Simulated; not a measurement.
# B5H9: gradients before and after relaxing the atoms

Start: a COD entry, atoms as given.

Space group I4mm (No. 107); a = 7.1600, c = 5.3800 Å.

| site | Wyckoff | site symmetry | x | y | z |
| --- | --- | --- | --- | --- | --- |
| B1 | 2a | 4mm | 0.0000 | 0.0000 | 0.2020 |
| B2 | 8d | .m. | 0.1750 | 0.0000 | 0.0000 |
| H6 | 8d | .m. | 0.8280 | 0.5000 | 0.5920 |
| H10 | 2a | 4mm | 0.0000 | 0.0000 | 0.4270 |
| H11 | 8c | ..m | 0.1360 | 0.1360 | 0.8350 |

One atom of each set is listed; the run and its k-mesh use a cell of 14 atoms with edges of 5.73, 5.73, 5.73 Å.

Level of theory: DFT, PBE, plane waves and PAW (field gradients read without the response of the frozen cores, which leaves them typically 4 to 6 % off), scalar-relativistic, 420 eV cutoff, Γ-centred 7×7×7 k-points, Fermi–Dirac smearing 0.05 eV.

The largest force at the start is 0.95 eV/Å. Relaxing the ions at fixed cell moves them by 0.274 Å at most (atom 9, H) and 0.171 Å rms. End positions:

B1 (0.0000, 0.0000, 0.2286)
B2 (0.1763, 0.0000, 0.0191)
H6 (0.8412, 0.5000, 0.5443)
H10 (0.0000, 0.0000, 0.4495)
H11 (0.1336, 0.1336, 0.8514)

```tsv
site	moved (Å)	first shell before	first shell after	V_zz before (10²¹ V/m²)	η before
B1	0.143	1 H at 1.21 Å, 4 B at 1.66 Å	1 H at 1.19 Å, 4 B at 1.69 Å	-0.23	0.00
B2	0.103	3 H at 1.20–1.35 Å, 3 B at 1.66–1.77 Å	3 H at 1.19–1.35 Å, 3 B at 1.69–1.78 Å	-1.97	0.55
H6	0.274	1 B at 1.20 Å	1 B at 1.19 Å	1.89	0.08
H10	0.121	1 B at 1.21 Å	1 B at 1.19 Å	1.91	0.00
H11	0.091	2 B at 1.35 Å, angle 82°	2 B at 1.35 Å, angle 83°	-0.96	0.08
```

Problem. How do the gradients change?

Solution. 

```json
{"site": "B1", "V_zz after": "-0.45", "η after": "0.00", "change of V_zz": "-0.22"}
{"site": "B2", "V_zz after": "-1.97", "η after": "0.51", "change of V_zz": "0.00"}
{"site": "H6", "V_zz after": "2.02", "η after": "0.05", "change of V_zz": "+0.13"}
{"site": "H10", "V_zz after": "2.11", "η after": "0.00", "change of V_zz": "+0.20"}
{"site": "H11", "V_zz after": "-0.95", "η after": "0.06", "change of V_zz": "+0.01"}
```

The largest change of V_zz is on B1, from -0.23 to -0.45. The whole tensor moves most on H6, by 0.88 along its most changed direction. In per cent, |V_zz| changes by 0 on B, -1 to +11 on H (all sites that start above 0.5). The bond to hydrogen gets shorter (H–B from 1.21 to 1.19 Å), and the gradient at hydrogen rises steeply with it.

Run times: of two timed runs behind this (inputs of 14 atoms), the shorter needed 14 s of wall time and the longer 42 s, on one thread of Intel Xeon Platinum 8488C (Sapphire Rapids). Launch command: `dft run input.yaml --threads 1 --pin off --max-ram 3072MiB --backend cpu --events-out ev --progress --plain --runs-dir out`. The hosts were shared with other jobs. The program was a development build.
